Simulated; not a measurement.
**Gallium, alpha-Ga (Cmce) under PBEsol: structure, energy and stiffness**

What does PBEsol give for gallium in the alpha-Ga (Cmce) structure? We relax it, solve it on a dense k-mesh, switch on spin-orbit coupling, then scale the cell to 7 volumes from 88 to 112 % of the relaxed one and try a fit of the equation of state. The k-meshes are 8×8×7 for the relaxation; 11×11×9 for the dense run; 8×8×7 for spin-orbit coupling; 11×11×9 for the volumes. It starts from a deposited cell (COD).

Program: an electronic-structure code. Level of theory: DFT PBEsol, plane waves (420 eV) with PAW, scalar-relativistic; the PAW data stem from PBE, with regenerated cores. These are calculated values, not measurements.

**What is known from experiment.**

The phase meant is orthorhombic α-Ga, space group $Cmce$, stable at ambient pressure up to melting near $30\,^\circ\mathrm{C}$. All values come from reference works and serve as general checks, not fine tests.

The density of the solid is given as $5.91\ \mathrm{g\,cm^{-3}}$ [9], and the specific gravity at $20\,^\circ\mathrm{C}$ as $5.91$ [10]. The compressibility, $20\times10^{-13}\ \mathrm{cm^2\,dyn^{-1}}$ [11], corresponds to a bulk modulus of $50$ GPa, somewhat below the usual value of about $57$ GPa.

The cohesive energy is $64.8\ \mathrm{kcal\,mol^{-1}}$ [6]. The atomization enthalpy at $298.15$ K, $273.6\ \mathrm{kJ\,mol^{-1}}$ [5], is higher by between $2$ and $3\ \mathrm{kJ\,mol^{-1}}$ and includes thermal terms. The enthalpy of fusion, $80.12\ \mathrm{kJ\,kg^{-1}}$ [8], tests a model of the liquid as much as one of the crystal.

The Debye temperature is $325$ K [3]. The electronic specific heat coefficient is $0.60$ [3] or, for the normal state, $0.596\ \mathrm{mJ\,mol^{-1}\,K^{-2}}$ [7], the same within rounding. The superconducting transition is put at $1.08$ K [2], $1.083$ K [3] and $1.091$ K [4]; other forms of gallium, such as β-Ga and amorphous films, have transitions several kelvin higher.

Nuclear quadrupole resonance at $4.2$ K gives a $^{69}\mathrm{Ga}$ frequency of $11.3122$ MHz [1], a coupling $e^2Qq$ of $22.5$ MHz [1] and an asymmetry parameter of $17.9\,\%$ [1]. For spin $3/2$ the frequency follows from the other two, so these are not three independent tests. A computed field gradient must first be converted with the nuclear quadrupole moment, and only its magnitude compared.

The Ga $3d$ binding energy from X-ray photoemission is $18.5$ eV [12], on an older energy calibration. It is an electron removal energy, which a Kohn–Sham eigenvalue does not strictly represent.

Relative to a static calculation, zero-point motion lowers the cohesive energy by roughly $3\ \mathrm{kJ\,mol^{-1}}$, thermal expansion lowers the room-temperature density by roughly $1\,\%$, and electron–phonon coupling raises the electronic specific heat above its band value.

Sources

[1] a printed reference work, on nuclear quadrupole resonance data for metal compounds
[2] a printed reference work, on disorder dependence of superconducting transition temperatures
[3] a printed reference work, on magnetic transitions and superconducting properties of elements
[4] a printed reference work, on superconducting critical temperatures of elements and compounds
[5] a printed reference work, on atomization energies and heats of formation in teaching
[6] a printed reference work, on crystal bonding, cohesive energies and elasticity of elements
[7] a printed reference work, on thermodynamics and critical parameters of elemental superconductors
[8] a printed reference work, on heat storage materials for electronics cooling
[9] a printed reference work, on physical properties of inorganic compounds, iron to mercury
[10] a printed reference work, on cast iron grades and physical properties of metals
[11] a printed reference work, on pseudopotential theory of cohesion in simple metals
[12] a printed reference work, on photoelectron spectroscopy chemical shifts of metals and oxides

The runs below aren't set against these values.

### Step 1. The starting structure

Symmetry: Cmce, No. 64, orthorhombic system. The conventional cell has a = 4.523 Å, b = 7.661 Å, c = 4.524 Å, α = 90.00°, β = 90.00°, γ = 90.00°. Ga (site symmetry m) has 7 Ga at 2.48 to 2.79 Å as nearest neighbours.

Structure file:

```
CELL_PARAMETERS angstrom
2.26150 -3.83050 0.00000
2.26150 3.83050 0.00000
0.00000 0.00000 4.52400
ATOMIC_POSITIONS crystal
Ga 0.84510 0.15490 0.08100
Ga 0.65490 0.34510 0.58100
Ga 0.15490 0.84510 0.91900
Ga 0.34510 0.65490 0.41900
```

### Step 2. Relaxation of the cell

Contents of input.yaml:

```yaml
crystal:
  lattice:
    - [2.2615, -3.8305, 0.0]
    - [2.2615, 3.8305, 0.0]
    - [0.0, 0.0, 4.524]
  atoms:
    - { symbol: Ga, position: [0.8451, 0.1549, 0.081] }
    - { symbol: Ga, position: [0.6549, 0.3451, 0.581] }
    - { symbol: Ga, position: [0.1549, 0.8451, 0.919] }
    - { symbol: Ga, position: [0.3451, 0.6549, 0.419] }
hamiltonian:
  xc: pbesol
  pseudopotentials:
    kind: paw
    paw:
      Ga: "pseudopotentials/Ga.paw"
basis:
  ecutwfc: 420
  fft_grid_basis: typed
kpoints:
  mp_grid: { grid: [8, 8, 7], shift: [0, 0, 0] }
magnetization:
  spin_polarized: false
scf:
  occupations: { method: fermi_dirac, width: 0.1 }
relax:
  max_steps: 60
  f_tol: 0.01
  cell: {}
```

The log of the run:

```text
Warning: <dir> the record states the generating functional pbe (its physics header spells it `PBE`), which answers neither for hamiltonian.xc's functional nor for the pbesol family's — results may be inconsistent (PPs are generated against a specific XC)
Engine: dft, x86_64-unknown-linux-gnu
Pseudopotentials: kind: paw
Pseudopotential: Ga, paw, valence charge 13, recommended cutoff 420 eV (normal), <dir>
Functional definition: PBEsol
  exchange = pbesol_x
  correlation = pbesol_c
Crystal: 4 atoms, lattice volume = 78.380 Å³
Basis set: ecut = 420 eV, 1517 PW (Γ), exchange–correlation on 60×60×64 points (8 copies of the dense FFT grid, shifted against one another)
Bands: 32, of which v1, the nominal top of the filled ones, is band 26 counted from 1 (25 counted from 0)
Symmetry: 8 space group operations
Space group: Cmce (ITA 64), of the structure as read, at distance tolerance 4.3e-5 Å
k-points: 84 of 448
Non-local potential: Ga, projectors of the file, l = 0: 2, l = 1: 2, l = 2: 3, l = 3: 1
PAW form: soft (Blöchl's): semilocal exchange-correlation on the pseudo side does not see the compensation charge
PAW frozen core: Ga, regenerated for the run's functional, and the local potential with it (the file was generated under x = pbe(κ = 0.804, μ = 0.2195149727645171), c = pbe(β = 0.06672455060314922))
PAW one-centre angular grid: Ga, 590 points (default); XC on 64 Gauss nodes
Initial density: superposition of atomic densities (neutral atoms: chi_scale 0, normalization atom), corrected by the library's trained network
Initial wavefunctions: pseudopotential atomic-orbital guess
Functional: x = pbesol(κ = 0.804, μ = 0.12345679012345678), c = pbesol(β = 0.046)
SCF iter   1: F=—  HF=-14972.807991 eV  |F-HF|=—  |Δ(HF+E_count)|=         —  Δρ=2.03e-3  dr2=3.47e-3  ethr=1.77e-3  ⟨swp⟩=5.6  Hψ=10245  notcnv=0
preconditioner: auto → Kerker (q_TF=auto, 2.548 Å⁻¹)  [metal: Δε(μ)=0.061 eV  Ē_g=16.041 eV  σ=0.100 eV  W_gap=0.15  n_scr=20 (ndim 8)  ℏωp=30.2 eV  f_vac=0.006  D(μ)=0.93/eV (n_scr^D=2)]
SCF iter   2: F=—  HF=-14972.803957 eV  |F-HF|=—  |Δ(HF+E_count)|=   4.03e-3  Δρ=1.29e-3  dr2=1.59e-3  ethr=6.68e-6  ⟨swp⟩=2.6  Hψ=5474  notcnv=0
SCF iter   3: F=—  HF=-14972.803675 eV  |F-HF|=—  |Δ(HF+E_count)|=   2.81e-4  Δρ=4.01e-4  dr2=2.69e-4  ethr=3.05e-6  ⟨swp⟩=2.7  Hψ=4925  notcnv=0
SCF iter   4: F=—  HF=-14972.803659 eV  |F-HF|=—  |Δ(HF+E_count)|=   1.60e-5  Δρ=2.31e-4  dr2=6.49e-5  ethr=5.18e-7  ⟨swp⟩=2.0  Hψ=4755  notcnv=0
SCF iter   5: F=—  HF=-14972.803639 eV  |F-HF|=—  |Δ(HF+E_count)|=   2.07e-5  Δρ=2.76e-4  dr2=2.72e-5  ethr=1.25e-7  ⟨swp⟩=2.0  Hψ=4872  notcnv=0
SCF iter   6: F=—  HF=-14972.803623 eV  |F-HF|=—  |Δ(HF+E_count)|=   1.53e-5  Δρ=4.66e-5  dr2=1.12e-6  ethr=5.22e-8  ⟨swp⟩=2.0  Hψ=4358  notcnv=0
SCF iter   7: F=—  HF=-14972.803623 eV  |F-HF|=—  |Δ(HF+E_count)|=   5.75e-7  Δρ=2.14e-5  dr2=1.90e-7  ethr=2.15e-9  ⟨swp⟩=2.0  Hψ=4870  notcnv=0
SCF iter   8: F=-14972.803623 eV  HF=-14972.803623 eV  |F-HF|=9.74e-8  |Δ(HF+E_count)|=   6.47e-8  Δρ=1.15e-5  dr2=5.36e-8  ethr=1.92e-10  ⟨swp⟩=4.0  Hψ=9388  notcnv=0
SCF 1 converged in 8 iterations: F = -14972.803623 eV  dr2 = 5.36e-8
relax step   1: F+E_penalty+E_count = -14972.80362270 eV  Δ(F+E_penalty+E_count) = +0.000e0 eV  max|allowed force component| = 1.168e-1 eV/Å  Δτ_max = 0.0000 Å  P = -1.536 GPa  Ω = 78.380 Å³  (8 SCF iters, dr2 threshold 1.00e-7 eV, accepted)
Crystal: 4 atoms, lattice volume = 76.479 Å³
Initial density: handed on by an earlier stage of this run
Initial wavefunctions: those handed on with the density
iter 1 solved again at ethr=1.37e-6 eV; its pass at ethr=3.10e-3 eV (dr2=7.13e-4 eV) is discarded
SCF iter   1: F=—  HF=-14972.816760 eV  |F-HF|=—  |Δ(HF+E_count)|=         —  Δρ=1.27e-3  dr2=7.32e-4  ethr=1.37e-6  ⟨swp⟩=1.5  Hψ=13969  notcnv=0
preconditioner: auto → Kerker (q_TF=auto, 2.558 Å⁻¹)  [metal: Δε(μ)=0.063 eV  Ē_g=16.184 eV  σ=0.100 eV  W_gap=0.15  n_scr=20 (ndim 8)  ℏωp=30.6 eV  f_vac=0.001  D(μ)=0.94/eV (n_scr^D=2)]
SCF iter   2: F=—  HF=-14972.816660 eV  |F-HF|=—  |Δ(HF+E_count)|=   9.96e-5  Δρ=7.26e-4  dr2=2.46e-4  ethr=1.37e-6  ⟨swp⟩=2.3  Hψ=4477  notcnv=0
SCF iter   3: F=—  HF=-14972.816651 eV  |F-HF|=—  |Δ(HF+E_count)|=   9.13e-6  Δρ=2.82e-4  dr2=5.23e-5  ethr=4.74e-7  ⟨swp⟩=2.0  Hψ=4362  notcnv=0
SCF iter   4: F=—  HF=-14972.816628 eV  |F-HF|=—  |Δ(HF+E_count)|=   2.25e-5  Δρ=8.66e-5  dr2=5.10e-6  ethr=1.01e-7  ⟨swp⟩=2.0  Hψ=4726  notcnv=0
SCF iter   5: F=—  HF=-14972.816629 eV  |F-HF|=—  |Δ(HF+E_count)|=   6.88e-7  Δρ=1.82e-5  dr2=4.90e-7  ethr=9.81e-9  ⟨swp⟩=2.0  Hψ=3195  notcnv=0
SCF iter   6: F=-14972.816629 eV  HF=-14972.816629 eV  |F-HF|=1.59e-8  |Δ(HF+E_count)|=   2.53e-8  Δρ=7.76e-6  dr2=7.68e-8  ethr=7.69e-10  ⟨swp⟩=4.0  Hψ=9460  notcnv=0
SCF 2 converged in 6 iterations: F = -14972.816629 eV  dr2 = 7.68e-8
relax step   2: F+E_penalty+E_count = -14972.81662890 eV  Δ(F+E_penalty+E_count) = -1.301e-2 eV  max|allowed force component| = 1.837e-2 eV/Å  Δτ_max = 0.0093 Å  P = -0.156 GPa  Ω = 76.479 Å³  energy of the carried Pulay correction = +4.576e-4 eV  (6 SCF iters, dr2 threshold 4.00e-7 eV, accepted)
Crystal: 4 atoms, lattice volume = 76.249 Å³
Basis set: ecut = 420 eV, 1509 PW (Γ), exchange–correlation on 60×60×64 points (8 copies of the dense FFT grid, shifted against one another)
iter 1 solved again at ethr=7.56e-8 eV; its pass at ethr=3.10e-3 eV (dr2=3.93e-5 eV) is discarded
SCF iter   1: F=—  HF=-14972.817143 eV  |F-HF|=—  |Δ(HF+E_count)|=         —  Δρ=3.47e-4  dr2=3.02e-5  ethr=7.56e-8  ⟨swp⟩=2.1  Hψ=12822  notcnv=0
preconditioner: auto → Kerker (q_TF=auto, 2.560 Å⁻¹)  [metal: Δε(μ)=0.058 eV  Ē_g=16.212 eV  σ=0.100 eV  W_gap=0.14  n_scr=20 (ndim 8)  ℏωp=30.7 eV  f_vac=0.001  D(μ)=0.94/eV (n_scr^D=2)]
SCF iter   2: F=—  HF=-14972.817142 eV  |F-HF|=—  |Δ(HF+E_count)|=   1.33e-6  Δρ=1.92e-4  dr2=1.05e-5  ethr=5.81e-8  ⟨swp⟩=1.0  Hψ=2688  notcnv=0
SCF iter   3: F=—  HF=-14972.817142 eV  |F-HF|=—  |Δ(HF+E_count)|=   7.12e-7  Δρ=4.31e-5  dr2=1.03e-6  ethr=2.01e-8  ⟨swp⟩=2.3  Hψ=4641  notcnv=0
SCF iter   4: F=—  HF=-14972.817141 eV  |F-HF|=—  |Δ(HF+E_count)|=   7.84e-7  Δρ=1.91e-5  dr2=1.35e-7  ethr=1.98e-9  ⟨swp⟩=2.0  Hψ=4820  notcnv=0
SCF iter   5: F=-14972.817142 eV  HF=-14972.817142 eV  |F-HF|=8.08e-10  |Δ(HF+E_count)|=   2.94e-8  Δρ=3.08e-6  dr2=9.51e-9  ethr=1.71e-10  ⟨swp⟩=4.0  Hψ=9586  notcnv=0
SCF 3 converged in 5 iterations: F = -14972.817142 eV  dr2 = 9.51e-9
relax step   3: F+E_penalty+E_count = -14972.81714153 eV  Δ(F+E_penalty+E_count) = -5.126e-4 eV  max|allowed force component| = 1.166e-2 eV/Å  Δτ_max = 0.0046 Å  P = +0.014 GPa  Ω = 76.249 Å³  energy of the carried Pulay correction = +5.136e-4 eV  (5 SCF iters, dr2 threshold 8.88e-8 eV, accepted)
[... 10 lines left out ...]
relax step   4: F+E_penalty+E_count = -14972.81685661 eV  Δ(F+E_penalty+E_count) = +2.849e-4 eV  max|allowed force component| = 7.727e-3 eV/Å  Δτ_max = 0.0111 Å  P = -0.018 GPa  Ω = 76.313 Å³  energy of the carried Pulay correction = +4.980e-4 eV  (6 SCF iters, dr2 threshold 8.50e-9 eV, rejected (line search))
[... 12 lines left out ...]
relax step   5: F+E_penalty+E_count = -14972.81723700 eV  Δ(F+E_penalty+E_count) = -9.547e-5 eV  max|allowed force component| = 7.925e-3 eV/Å  Δτ_max = 0.0082 Å  P = -0.025 GPa  Ω = 76.281 Å³  energy of the carried Pulay correction = +5.058e-4 eV  (8 SCF iters, accepted)
[... 8 lines left out ...]
relax step   6: F+E_penalty+E_count = -14972.81733366 eV  Δ(F+E_penalty+E_count) = -9.666e-5 eV  max|allowed force component| = 5.114e-4 eV/Å  Δτ_max = 0.0018 Å  P = -0.003 GPa  Ω = 76.268 Å³  energy of the carried Pulay correction = +5.090e-4 eV  (4 SCF iters, dr2 threshold 5.70e-8 eV, accepted)
Basis set: ecut = 420 eV, 1517 PW (Γ), exchange–correlation on 60×60×60 points (8 copies of the dense FFT grid, shifted against one another)
Initial wavefunctions: pseudopotential atomic-orbital guess (no wavefunctions were taken with the density)
iter 1 solved again at ethr=4.39e-7 eV; its pass at ethr=3.10e-3 eV (dr2=2.28e-4 eV) is discarded
SCF iter   1: F=—  HF=-14972.816811 eV  |F-HF|=—  |Δ(HF+E_count)|=         —  Δρ=2.86e-5  dr2=2.09e-7  ethr=4.39e-7  ⟨swp⟩=2.3  Hψ=15365  notcnv=0
eigensolver tolerance schedule: the retry pair's looser diagonalisation over-reported the residual by 1090.48 of it (diagonalisation noise at 0.18 of the residual, at the tolerance the schedule requests for it); recorded, not acted on — ethr = c·dr2/N_el stays at c = 1.0e-1
preconditioner: auto → Kerker (q_TF=auto, 2.560 Å⁻¹)  [metal: Δε(μ)=0.036 eV  Ē_g=16.214 eV  σ=0.100 eV  W_gap=0.09  n_scr=20 (ndim 8)  ℏωp=30.7 eV  f_vac=0.001  D(μ)=0.95/eV (n_scr^D=2)]
SCF iter   2: F=—  HF=-14972.816811 eV  |F-HF|=—  |Δ(HF+E_count)|=   5.99e-7  Δρ=3.62e-5  dr2=4.72e-7  ethr=4.03e-10  ⟨swp⟩=2.7  Hψ=5710  notcnv=0
SCF iter   3: F=—  HF=-14972.816811 eV  |F-HF|=—  |Δ(HF+E_count)|=   1.75e-8  Δρ=1.40e-5  dr2=7.63e-8  ethr=4.03e-10  ⟨swp⟩=2.0  Hψ=4704  notcnv=0
SCF iter   4: F=—  HF=-14972.816811 eV  |F-HF|=—  |Δ(HF+E_count)|=   4.71e-8  Δρ=1.73e-6  dr2=2.33e-9  ethr=1.47e-10  ⟨swp⟩=2.9  Hψ=5000  notcnv=0
SCF iter   5: F=—  HF=-14972.816811 eV  |F-HF|=—  |Δ(HF+E_count)|=   2.57e-9  Δρ=4.78e-7  dr2=1.47e-10  ethr=4.47e-12  ⟨swp⟩=2.0  Hψ=4878  notcnv=0
SCF iter   6: F=-14972.816811 eV  HF=-14972.816811 eV  |F-HF|=1.82e-12  |Δ(HF+E_count)|=  1.27e-11  Δρ=1.43e-7  dr2=1.72e-11  ethr=1.00e-12  ⟨swp⟩=4.0  Hψ=9582  notcnv=0
SCF 7 converged in 6 iterations: F = -14972.816811 eV  dr2 = 1.72e-11
relax step   7: F+E_penalty+E_count = -14972.81681117 eV  Δ(F+E_penalty+E_count) = +5.225e-4 eV  max|allowed force component| = 4.739e-4 eV/Å  Δτ_max = 0.0000 Å  P = -0.001 GPa  Ω = 76.268 Å³  stress off target by 9.35e-3 GPa  SCF on the basis re-selected at this cell (its energy is not comparable with the rows above)  (6 SCF iters)
basis re-selected at this cell: Δ(F+E_penalty+E_count) = +5.225e-4 eV, ΔP = +0.002 GPa vs the last step (what re-selecting the basis moved, of the pressure what is left beyond the Pulay correction that the steps carried, after the strain that the cell walked since its last selection, with what the two solves' SCF thresholds leave and, on support functions, any second-order correction that the steps lacked; it is no measure of the basis error at this ecutwfc). The dense FFT grid was sized anew with the basis: this SCF ran on 30×30×30 points, the steps before it on 30×30×32, so part of this shift can come from that change (see relax.cell in the input reference). This SCF's stress stands 9.35e-3 GPa from its target on what of the cell is left free (relax.cell.stress_tol is 5.00e-2 GPa) and its largest allowed force component is 4.74e-4 eV/Å (relax.f_tol is 1.00e-2 eV/Å): within both
SCF converged after 6 iterations
Free energy (F): -14972.816811 eV
Harris-Foulkes:  -14972.816811 eV  (|F-HF|=1.82e-12)
Internal energy: -14972.785676 eV  (E = F + TS)
E sigma→0 (E₀):  -14972.801244 eV
Entropy (-TS):   -0.031135 eV (-7.784 meV/atom)
Fermi energy:    9.254865 eV
--- Per-component energies (eV) ---
  E_band       = -170.416853
  E_kinetic    = 462.897753
  E_local      = -7524.876581  (includes V_loc(G=0)·N_el)
  E_nonlocal   = 1695.331299
  E_hartree    = 3529.439694
  E_xc         = -276.066310
  E_vxc        = -234.583544  (∫ρ·V_xc dr)
  E_paw        = -7787.999094  (= ΣΔE_a)
  E_vpaw       = -1628.065062  (= ΣTr[D̂ρ^β])
  E_aug_tail   = -0.000422  (compensation charges beyond the density's cutoff)
  E_ewald      = -5074.963925
  E_core_change = 3.451911  (= ΣΔE_core)
  E_smearing   = -0.031135  (= −TS)
  E_closure    = 0.000000  (closes the sum)
  Σ components = -14972.816811   (vs F -14972.816811, Δ=0.00e0)
--- Forces (eV/Å), atoms counted from 1 ---
  atom   1  Ga     0.00000000    -0.00022331    -0.00047395
  atom   2  Ga     0.00000000     0.00022331    -0.00047395
  atom   3  Ga     0.00000000     0.00022331     0.00047395
  atom   4  Ga     0.00000000    -0.00022331     0.00047395
  max |Σ_I F_I| component: 0.00e0 eV/Å
--- Stress (GPa, compression-positive) ---
        0.008901       0.000000       0.000000
        0.000000      -0.003592       0.000000
        0.000000       0.000000      -0.009348
  P = ⅓ Tr σ = -0.0013 GPa (-0.013 kbar)
--- Relaxed structure (6 steps of the walk, 5 accepted, 1 SCFs on fresh bases) ---
  F+E_penalty+E_count = -14972.81681117 eV   max|allowed force component| = 4.739e-4 eV/Å   (the final SCF, on the basis selected at the relaxed cell)
  cell:  # Å, volume = 76.2680 Å³
    - [2.245859424385675, -3.7944559439169483, 5.502709764003548e-35]
    - [2.245859424385675, 3.7944559439169483, -4.621218637424771e-34]
    - [-4.071847715780337e-34, -3.053885786835253e-34, 4.474871139145217]
  atoms:
    - { symbol: Ga, position: [0.8444098681031458, 0.1555901318968541, 0.0845715461420978] }
    - { symbol: Ga, position: [0.655590131896854, 0.34440986810314594, 0.5845715461420976] }
    - { symbol: Ga, position: [0.1555901318968541, 0.8444098681031458, 0.9154284538579021] }
    - { symbol: Ga, position: [0.34440986810314594, 0.655590131896854, 0.4154284538579021] }
```

It took 87 s on 1 thread of an x86-64 CPU, shared host; peak memory 0.67 GiB.

The steps of the relaxation:

```
step  energy change (meV/atom)  largest force (eV/Å)  pressure (GPa)  volume (Å³/atom)  accepted
   1                      0.00                0.1168           -1.54            19.595       yes
   2                     -3.25                0.0184           -0.16            19.120       yes
   3                     -3.38                0.0117            0.01            19.062       yes
   4                     -3.31                0.0077           -0.02            19.078        no
   5                     -3.40                0.0079           -0.02            19.070       yes
   6                     -3.43                0.0005            0.00            19.067       yes
   7                     -3.30                0.0005            0.00            19.067       yes
```

Steps that repeat a cell are solved on a basis chosen anew, so their changes of energy are no gain of the relaxation.

Changes in the cell that was computed:

|  | before | after | change |
| --- | --- | --- | --- |
| a (Å) | 4.448 | 4.409 | -0.9 % |
| b (Å) | 4.448 | 4.409 | -0.9 % |
| c (Å) | 4.524 | 4.475 | -1.1 % |
| γ (°) | 118.89 | 118.76 | -0.1 % |
| volume (Å³/atom) | 19.595 | 19.067 | -2.7 % |
| shortest distance (Å) | 2.484 | 2.480 | -0.2 % |
| space group (spins left aside) | Cmce | Cmce | same |

### Step 3. Single point on a dense mesh

Contents of input.yaml:

```yaml
crystal:
  lattice:
    - [2.2458594244, -3.7944559439, 0.0]
    - [2.2458594244, 3.7944559439, 0.0]
    - [0.0, 0.0, 4.4748711391]
  atoms:
    - { symbol: Ga, position: [0.8444098681, 0.1555901319, 0.0845715461] }
    - { symbol: Ga, position: [0.6555901319, 0.3444098681, 0.5845715461] }
    - { symbol: Ga, position: [0.1555901319, 0.8444098681, 0.9154284539] }
    - { symbol: Ga, position: [0.3444098681, 0.6555901319, 0.4154284539] }
hamiltonian:
  xc: pbesol
  pseudopotentials:
    kind: paw
    paw:
      Ga: "pseudopotentials/Ga.paw"
basis:
  ecutwfc: 420
  fft_grid_basis: typed
kpoints:
  mp_grid: { grid: [11, 11, 9], shift: [0, 0, 0] }
magnetization:
  spin_polarized: false
scf:
  occupations: { method: fermi_dirac, width: 0.1 }
```

The log of the run, shortened:

```text
Warning: <dir> the record states the generating functional pbe (its physics header spells it `PBE`), which answers neither for hamiltonian.xc's functional nor for the pbesol family's — results may be inconsistent (PPs are generated against a specific XC)
[...]
Pseudopotentials: kind: paw
Pseudopotential: Ga, paw, valence charge 13, recommended cutoff 420 eV (normal), <dir>
Functional definition: PBEsol
[...]
Crystal: 4 atoms, lattice volume = 76.268 Å³
Basis set: ecut = 420 eV, 1517 PW (Γ)
Bands: 30, of which v1, the nominal top of the filled ones, is band 26 counted from 1 (25 counted from 0)
Symmetry: 8 space group operations
Space group: Cmce (ITA 64), of the structure as read, at distance tolerance 4.2e-5 Å
k-points: 180 of 1089
[...]
SCF iter   1: F=—  HF=-14972.825960 eV  |F-HF|=—  |Δ(HF+E_count)|=         —  Δρ=2.26e-3  dr2=3.21e-3  ethr=1.77e-3  ⟨swp⟩=5.6  Hψ=20120  notcnv=0
[...]
SCF iter   8: F=-14972.821684 eV  HF=-14972.821684 eV  |F-HF|=2.44e-8  |Δ(HF+E_count)|=   6.38e-8  Δρ=5.81e-6  dr2=1.32e-8  ethr=1.92e-10  ⟨swp⟩=3.0  Hψ=14386  notcnv=0
[...]
SCF converged after 8 iterations
Free energy (F): -14972.821684 eV
[...]
E sigma→0 (E₀):  -14972.807243 eV
Entropy (-TS):   -0.028882 eV (-7.221 meV/atom)
Fermi energy:    9.217392 eV
[...]
```

It took 27 s on 1 thread of an x86-64 CPU, shared host; peak memory 0.73 GiB.

[end of part 1 of 2]
